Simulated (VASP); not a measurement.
Write the native input for VASP 6.6.1 that does the following.

```
Task                   : single point
Functional             : PBE
Potentials or basis    : VASP PAW PBE potentials, release 64 (Mg, Se)
Cutoff                 : 520 eV
k mesh                 : 6 × 6 × 4
Occupations            : gaussian, width 0.1 eV
Spin                   : no spin polarisation
Dipole correction      : no
Further INCAR settings : ALGO = Fast; EDIFF = 1e-07; NBANDS = 16
```

The structure of MgSe lies in POSCAR:

```
MgSe
1.0
    4.2214670000      0.0000000000      0.0000000000
   -2.1107340000      3.6558980000      0.0000000000
    0.0000000000      0.0000000000      6.8167180000
Mg Se
2 2
Direct
    0.6666670000      0.3333330000      0.4983120000
    0.3333330000      0.6666670000      0.9983120000
    0.6666670000      0.3333330000      0.8766880000
    0.3333330000      0.6666670000      0.3766880000
```

The cell comes from a database or a generator and needn't be the stable form of this composition.

One way to write it, as run:

INCAR

```
PREC     = Accurate       # precision mode
ENCUT    = 520            # plane-wave cutoff, eV
EDIFF    = 1E-7           # SCF threshold, eV
ISMEAR   = 0              # smearing method
SIGMA    = 0.1            # smearing width, eV
LREAL    = F              # projectors in reciprocal space
LASPH    = T              # aspherical terms in the spheres
NELM     = 100            # most SCF steps
ALGO     = Fast           # electronic algorithm
ISIF     = 2              # what is computed and relaxed
LWAVE    = F              # write WAVECAR
LCHARG   = T              # write CHGCAR
GGA      = PE             # functional
LELF     = T              # ELF
LVHAR    = T            
NBANDS   = 16             # bands
```

KPOINTS

```
Automatic mesh
0
Gamma
  6 6 4
```

Potentials or basis: VASP PAW PBE potentials, release 64 (Mg, Se).

Run with:

```bash
$ cat potpaw_PBE.64/Mg/POTCAR potpaw_PBE.64/Se/POTCAR > POTCAR
$ mpirun -np 1 vasp_std > vasp.out
```

It gave:

```json
{"Pressure": "1.1 GPa", "Largest force": "0.010 eV/Å", "Band gap on the k mesh": "2.66 eV, direct"}
```

It took 39 s on 1 thread of Intel(R) Xeon(R) Platinum 8259CL CPU @ 2.50GHz (Skylake/Cascade Lake), on a shared host, peak memory 0.23 GiB.
